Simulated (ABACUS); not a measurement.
**Ti2C: equation of state with PBE**

Crystal: Ti2C.

```
CELL_PARAMETERS angstrom
1.54070 0.88952 4.81377
-1.54070 0.88952 4.81377
0.00000 -1.77905 4.81377
ATOMIC_POSITIONS crystal
Ti 0.75450 0.75450 0.75450
Ti 0.24550 0.24550 0.24550
C 0.50000 0.50000 0.50000
```

The cell comes from a database or a generator and needn't be the stable form of this composition.

| Quantity | Value |
| --- | --- |
| Program | ABACUS 3.10.1 |
| Task | equation of state |
| Functional | PBE |
| Potentials or basis | PseudoDojo NC SR 0.4.1 PBE standard |
| Cutoff | 1143 eV |
| Density cutoff | 4572 eV |
| Basis | plane waves |
| k mesh | 10 × 10 × 10 |
| Occupations | fermi-dirac, width 0.05 eV |
| Spin | no spin polarisation |
| Radial cutoff of the potentials (pseudo_rcut) | 10 bohr |
| SCF threshold on the density | 1e-08 |
| Max SCF steps | 100 |
| Eigensolver | dav |
| Mixing | broyden |
| Mixing share | 0.7 |
| Symmetry key | 1 |

- Equilibrium volume: 13.25 Å³/atom
- Bulk modulus at fixed shape and positions: 183 GPa
- Pressure derivative of the bulk modulus: 4.0

Energy against volume, from the lowest point:
```csv
volume (Å³/atom),energy (meV/atom)
12.403,34.22
12.667,15.55
12.931,4.38
13.194,0.00
13.458,1.77
13.722,9.10
13.986,21.46
```

All runs of the series together: 9.9 min on 4 threads of Intel(R) Xeon(R) Platinum 8488C (Sapphire Rapids), with other jobs on the host.

Caveat: the cell was scaled at fixed shape and fractional positions, which overstates the stiffness of a crystal with free parameters, most of all of layers and chains.
